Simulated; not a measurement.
A run on TiO that went wrong

The input below was meant for crystalline TiO, with r2SCAN, plane waves and PAW.

```yaml
crystal:
  lattice:
    - [2.8516080131, 0.0, 0.0]
    - [-1.4258040066, 2.469564981, 0.0]
    - [0.0, 0.0, 5.567503]
  atoms:
    - { symbol: Ti, position: [0.3333333333, 0.6666666667, 0.25] }
    - { symbol: Ti, position: [0.6666666667, 0.3333333333, 0.75] }
    - { symbol: O, position: [0.0, 0.0, 0.0] }
    - { symbol: O, position: [0.0, 0.0, 0.5] }
basis:
  ecutwfc: 500
kpoints:
  mp_grid: { grid: [1, 1, 1] }
hamiltonian:
  xc: r2scan
scf:
  occupations: { method: gaussian, width: 0.1 }
output:
  forces: true
  stress: true
  eigenvalues: true
```

Command:

```bash
dft run input.yaml --threads 1 --pin off --max-ram 2560MiB --backend cpu --events-out ev --progress --plain --runs-dir out
```

The program printed (HF is the Harris–Foulkes energy, dr2 the density residual in eV):

```text
Pseudopotential: O, paw, valence charge 6, recommended cutoff 500 eV (meta_gga)
Crystal: 4 atoms, lattice volume = 39.208 Å³
Basis set: ecut = 500 eV, 1005 PW (Γ), exchange–correlation on 96×96×180 points (64 copies of the dense FFT grid, shifted against one another)
Bands: 22, of which v1, the nominal top of the filled ones, is band 18 counted from 1 (17 counted from 0)
Symmetry: 24 space group operations
Space group: P63/mmc (ITA 194), of the structure as read, at distance tolerance 3.4e-5 Å
k-points: 1
PAW frozen core: Ti, regenerated for the run's functional (the file was generated under x = pbe(κ = 0.804, μ = 0.2195), c = pbe(β = 0.0667))
PAW frozen core: O, regenerated for the run's functional (the file was generated under x = pbe(κ = 0.804, μ = 0.2195), c = pbe(β = 0.0667))
Initial density: superposition of atomic densities, corrected by the library's trained network
SCF iter   1: HF=-6140.468759 eV  Δρ=8.42e-2  dr2=2.39e0  dr2_τ=5.80e-1
SCF iter   2: HF=-6140.719687 eV  Δρ=5.74e-2  dr2=1.18e0  dr2_τ=1.53e-1
SCF iter   3: HF=-6140.716613 eV  Δρ=6.47e-2  dr2=1.12e0  dr2_τ=1.24e-1
SCF iter   4: HF=-6140.622306 eV  Δρ=2.19e-2  dr2=1.22e-1  dr2_τ=1.10e-2
   ...
SCF iter   8: HF=-6140.619563 eV  Δρ=1.65e-4  dr2=6.12e-6  dr2_τ=4.55e-7
SCF iter   9: HF=-6140.619563 eV  Δρ=1.03e-4  dr2=2.29e-6  dr2_τ=6.45e-8
SCF iter  10: F=-6140.619562 eV  HF=-6140.619562 eV  Δρ=6.02e-6  dr2=8.41e-9  dr2_τ=3.51e-9
SCF 1 converged in 10 iterations: F = -6140.619562 eV  dr2 = 8.41e-9
SCF converged after 10 iterations
Free energy (F): -6140.619562 eV
E sigma→0 (E₀):  -6140.553479 eV
Entropy (-TS):   -0.132166 eV (-33.042 meV/atom)
Fermi energy:    17.448522 eV
--- Forces (eV/Å), atoms counted from 1 ---
  atom   1  Ti     0.00000000     0.00000000     0.00000000
  atom   2  Ti    -0.00000000    -0.00000000     0.00000000
  atom   3  O      0.00000000     0.00000000     0.00000000
  atom   4  O      0.00000000     0.00000000     0.00000000
--- Stress (GPa, compression-positive) ---
       76.367537       0.000000       0.000000
        0.000000      76.367537       0.000000
        0.000000       0.000000      -4.018673
  P = ⅓ Tr σ = 49.5721 GPa (495.721 kbar)
```

Question: The run converged, but its numbers aren't those of the intended crystal and state. Why?

Answer: The fault is one k-point for a metal. One point can't sample a Fermi surface. The cure is a converged mesh.

Mended input, as a difference:

```diff
 kpoints:
-  mp_grid: { grid: [1, 1, 1] }
+  mp_grid: { grid: [18, 18, 8] }
```

With the mended input the run converges and gives a pressure of -5.33 GPa, no gap. The faulty run's energy lay 2.73 eV per atom higher.

The mended run took 22 s on 1 thread of Arm Neoverse V2 (shared host), peak memory 0.53 GiB.

This form isn't the usual stable structure of the compound.